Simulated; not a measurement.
Crystal: CaHCl.

```
Ca Cl H
1.0
     3.85100    0.00000    0.00000
     0.00000    3.85100    0.00000
     0.00000    0.00000    6.86100
Ca Cl H
2 2 2
Direct
  0.50000 0.00000 0.85400
  0.00000 0.50000 0.14600
  0.50000 0.00000 0.30500
  0.00000 0.50000 0.69500
  0.50000 0.50000 0.00000
  0.00000 0.00000 0.00000
```

Base run:

| Property | Result |
| --- | --- |
| Program | unnamed code |
| Functional | PBEsol |
| Potentials or basis | all-electron LAPW, scalar-relativistic |
| Cutoff | 185 eV (chosen from the basis error) |
| Basis error allowed | 0.002 eV/atom |
| k mesh | 7 × 7 × 4 |
| Occupations | fermi-dirac, width 0.05 eV |
| Spin | no spin polarisation |

Its results: band gap on the k mesh 4.19 eV, direct; pressure 1.6 GPa; largest force 1.105 eV/Å.

Question: The run is repeated on the same cell with these changes: functional from PBEsol to r2SCAN. What comes out?

Answer: Band gap on the k mesh 4.87 eV, direct; pressure 3.2 GPa; largest force 1.209 eV/Å.

r2SCAN gives the wider gap, since meta-GGAs in the generalised Kohn-Sham scheme recover part of the derivative discontinuity.

Caveats: forces of over 1 eV/Å show positions far from the minimum, so gaps and moduli don't describe the material at rest.

Wall-clock times with 6 atoms in the input: PBEsol band structure, 14 s; r2SCAN band structure, 16 s. They ran on 4 threads of Intel Xeon at 2.5 GHz (Skylake/Cascade Lake). Each time covers all that its run computed. The hosts were shared, and the program was a development build.
